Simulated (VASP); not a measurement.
# CdO2 (P-3m1) in VASP: a series of runs

Aim: see how the results for CdO2 move with the level of theory and the settings. Levels: PBE, PBEsol. Tasks: single point, atomic charges, electron localisation function.

Program: VASP 6.6.1. These are calculated values, not measurements. Logs are shortened: lines on timing, memory, paths and dates and some standing lists are left out, and cuts for length are marked.

### Step 1. The structure

It takes space group P-3m1 (No. 164, trigonal). Conventional cell: a = 3.476 Å, b = 3.476 Å, c = 4.148 Å, α = 90.00°, β = 90.00°, γ = 120.00°. Cd (site symmetry -3m) is surrounded by 6 O at 2.25 Å. O (site symmetry 3m) has 3 Cd at 2.25 Å as nearest neighbours.

The cell comes from a database or a generator and needn't be the stable form of this composition.

### Step 2. Single point, PBE

The input, INCAR:

```
SYSTEM = CdO2
ALGO     = Normal         ! electronic algorithm
EDIFF    = 1E-6           ! SCF threshold, eV
ENCUT    = 500            ! plane-wave cutoff, eV
GGA      = PE             ! functional
ISIF     = 2              ! what is computed and relaxed
ISMEAR   = 0              ! smearing method
LASPH    = .True.         ! aspherical terms in the spheres
LCHARG   = .False.        ! write CHGCAR
LREAL    = .False.        ! projectors in reciprocal space
LWAVE    = .False.        ! write WAVECAR
NELM     = 80             ! most SCF steps
PREC     = Accurate       ! precision mode
SIGMA    = 0.02           ! smearing width, eV
```

The input, KPOINTS:

```
k-points
0
Gamma
  5 5 4
  0 0 0
```

The input, POSCAR:

```
CdO2
1.0
    3.4762295762      0.0000000000      0.0000000000
   -1.7381147881      3.0105031223      0.0000000000
    0.0000000000      0.0000000000      4.1480760000
Cd O
1 2
Direct
    0.0000000000      0.0000000000      0.0000000000
    0.3333333333      0.6666666667      0.2442190000
    0.6666666667      0.3333333333      0.7557810000
```

Potentials or basis: VASP PAW PBE potentials, release 64 (Cd_GW, O_GW).

On the command line:

```sh
$ cat potpaw_PBE.64/Cd_GW/POTCAR potpaw_PBE.64/O_GW/POTCAR > POTCAR
$ mpirun -np 1 vasp_std > vasp.out
```

OUTCAR:

```text
SYSTEM = CdO2
   EDIFF = 1E-6
   ENCUT = 500
   GGA = PE
   ISIF = 2
   ISMEAR = 0
   LASPH = .True.
   LREAL = .False.
   NELM = 80
   PREC = Accurate

 ion  position               nearest neighbor table
   1  0.000  0.000  0.000-   2 2.25   3 2.25   2 2.25   3 2.25   3 2.25   2 2.25
   2  0.333  0.667  0.244-   1 2.25   1 2.25   1 2.25
   3  0.667  0.333  0.756-   1 2.25   1 2.25   1 2.25

  LATTYP: Found a hexagonal cell.
 ALAT       =     3.4762295762
 C/A-ratio  =     1.1932687152

  Lattice vectors:

 A1 = (   3.4762295762,   0.0000000000,   0.0000000000)
 A2 = (  -1.7381147881,   3.0105031223,   0.0000000000)
 A3 = (   0.0000000000,   0.0000000000,   4.1480760000)

Analysis of symmetry for initial positions (statically):
=====================================================================
 Subroutine PRICEL returns:
 Original cell was already a primitive cell.

 Routine SETGRP: Setting up the symmetry group for a
 hexagonal supercell.

 Subroutine GETGRP returns: Found 12 space group operations
 (whereof 12 operations were pure point group operations)
 out of a pool of 24 trial point group operations.

The static configuration has the point symmetry D_3d.

Analysis of symmetry for dynamics (positions and initial velocities):
=====================================================================
 Subroutine PRICEL returns:
 Original cell was already a primitive cell.

 Routine SETGRP: Setting up the symmetry group for a
 hexagonal supercell.

 Subroutine GETGRP returns: Found 12 space group operations
 (whereof 12 operations were pure point group operations)
 out of a pool of 24 trial point group operations.

The dynamic configuration has the point symmetry D_3d.

 Subroutine INISYM returns: Found 12 space group operations
 (whereof 12 operations are pure point group operations),
 and found     1 'primitive' translations

----------------------------------------------------------------------------------------

                                     Primitive cell

  volume of cell :      43.4104

  direct lattice vectors                    reciprocal lattice vectors
     3.476229576  0.000000000  0.000000000     0.287667997  0.166085196  0.000000000
    -1.738114788  3.010503122  0.000000000     0.000000000  0.332170391  0.000000000
     0.000000000  0.000000000  4.148076000     0.000000000  0.000000000  0.241075622

  length of vectors
     3.476229576  3.476229576  4.148076000     0.332170391  0.332170391  0.241075622

  position of ions in fractional coordinates (direct lattice)
[... 77 lines left out ...]
   IBRION =     -1    ionic relax: 0-MD 1-quasi-New 2-CG
   NFREE  =      0    steps in history (QN), initial steepest desc. (CG)
   ISIF   =      2    stress and relaxation
   ISYM   =      2    0-nonsym 1-usesym 2-fastsym
   POTIM  = 0.5000    time-step for ionic-motion
   TEBEG  =    0.0;   TEEND  =   0.0 temperature during run
   PSTRESS=    0.0 pullay stress
   NELECT =      24.0000    total number of electrons
   NUPDOWN=      -1.0000    fix difference up-down
   EMIN   =  10.00;   EMAX   =-10.00  energy-range for DOS
   EFERMI =   0.00;   METHOD = LEGACY
   ISMEAR =     0;   SIGMA  =   0.02  broadening in eV -4-tet -1-fermi 0-gaus
   EFERMI_NEDOS =   21; number of points for ismear=-14 and -15
   IALGO  =     38    algorithm
   IMIX   =      4    mixing-type and parameters
     AMIX     =   0.40;   BMIX     =  1.00
     AMIX_MAG =   1.60;   BMIX_MAG =  1.00
  volume/ion in A,a.u.               =      14.47        97.65
  Fermi-wavevector in a.u.,A,eV,Ry     =   1.343632  2.539097 24.563255  1.805348
  Thomas-Fermi vector in A             =   2.471691
   LORBIT       =      0    0 simple, 1 ext, 2 COOP (PROOUT), +10 PAW based schemes
   GGA     = PE    functional components
   LHFCALC =     F    Hartree Fock is set to
   AEXX    =    0.0000 exact exchange contribution
   IVDW    =     0    specifies the selected vdW correction
   LEPSILON=     F    determine dielectric tensor
   LRPA    =     F    only Hartree local field effects (RPA)
 non-spin polarized calculation
 Gauss-broadening in eV      SIGMA  =   0.02
  energy-cutoff  :      500.00
  volume of cell :       43.41
 maximum number of plane-waves:      1131
 NGX is ok and might be reduce to    28
   NGX = 13   NGY = 13   NGZ = 15

 number of electron      24.0000000 magnetization

 Free energy of the ion-electron system (eV)
  ---------------------------------------------------
  ext. energy  EPLUGINS =         0.00000000
  ---------------------------------------------------
  free energy    TOTEN  =       -10.50287596 eV

  energy without entropy =      -10.50158322  energy(sigma->0) =      -10.50222959

 E-fermi :   0.9792     XC(G=0): -10.1531

 val. band max:        0.9761776975   @ k =   0.2000   0.0000   0.5000
 cond. band min:       0.9927942210   @ k =   0.0000   0.0000   0.0000
 fundamental gap:      0.0166165235
 Fermi energy:         0.9792330191

 k-point     1 :       0.0000    0.0000    0.0000
  band No.  band energies     occupation
      1     -16.2026      2.00000
      2     -14.8128      2.00000
      3      -6.2806      2.00000
      4      -6.2806      2.00000
      5      -5.9218      2.00000
      6      -5.3319      2.00000
[... 300 lines left out ...]
      3      -5.8414      2.00000
      4      -5.7889      2.00000
      5      -5.2881      2.00000
      6      -5.2608      2.00000
[... 8 lines left out ...]
     15       9.9526      0.00000
     16      12.0619      0.00000

------------------------ aborting loop because EDIFF is reached ----------------------------------------

  FORCE on cell =-STRESS in cart. coord.  units (eV):
  Direction    XX          YY          ZZ          XY          YZ          ZX
  --------------------------------------------------------------------------------------
  -------------------------------------------------------------------------------------
  Total       -1.6672201     -1.6672201     -1.5831504      0.0000000      0.0000000      0.0000000
  in kB      -61.5331692    -61.5331692    -58.4303552      0.0000000      0.0000000      0.0000000
  external PRESSURE =     -60.4988978 kB  Pullay stress =       0.0000000 kB

 VOLUME and BASIS-vectors are now :
 -----------------------------------------------------------------------------
  energy-cutoff  :      500.00
  volume of cell :       43.41
      direct lattice vectors                 reciprocal lattice vectors
     3.476229576  0.000000000  0.000000000     0.287667997  0.166085196  0.000000000
    -1.738114788  3.010503122  0.000000000     0.000000000  0.332170391  0.000000000
     0.000000000  0.000000000  4.148076000     0.000000000  0.000000000  0.241075622

 POSITION                                       TOTAL-FORCE (eV/Angst)
 -----------------------------------------------------------------------------------
      0.00000      0.00000      0.00000         0.000000      0.000000     -0.000000
     -0.00000      2.00700      1.01304        -0.000000      0.000000     -0.016416
      1.73811      1.00350      3.13504         0.000000      0.000000      0.016416
 -----------------------------------------------------------------------------------
    total drift:                                0.000000     -0.000000      0.000000

  FREE ENERGIE OF THE ION-ELECTRON SYSTEM (eV)
  ---------------------------------------------------
  free  energy   TOTEN  =       -10.5028759588 eV

  energy  without entropy=      -10.5015832169  energy(sigma->0) =      -10.50222959
```

stdout:

```text
POSCAR found type information on POSCAR CdO
 POSCAR found :  2 types and       3 ions
 scaLAPACK will be used
 LDA part: xc-table for (Slater+PW92), standard interpolation
 POSCAR, INCAR and KPOINTS ok, starting setup
 FFT: planning ... GRIDC
 FFT: planning ... GRID_SOFT
 FFT: planning ... GRID
 WAVECAR not read
 entering main loop
```

Run time: 27 s. Hardware: 1 thread of Intel Xeon Platinum 8175M at 2.50GHz (Skylake/Cascade Lake), shared host; peak memory 0.17 GiB.

What came out:

```
Free energy            : -10.5029 eV
Pressure               : -6.0 GPa
Largest force          : 0.016 eV/Å
Band gap on the k mesh : none (metal or under the smearing width)
```

Forces in eV/Å, atoms in the order of the input:
```
Cd   0.000  0.000  0.000
O    0.000  0.000 -0.016
O    0.000  0.000  0.016
```

Stress tensor (GPa, compression positive):
```
-6.15  0.00  0.00
 0.00 -6.15  0.00
 0.00  0.00 -5.84
```

Caveat: the k mesh is coarse (spacing up to 0.42 Å⁻¹), so the values aren't converged; the cutoff is under 1.25 times the usual one of these potentials, so pressure, stress and relaxed cells hold a basis-set (Pulay) error.

(Part 1 of 2 ends here.)
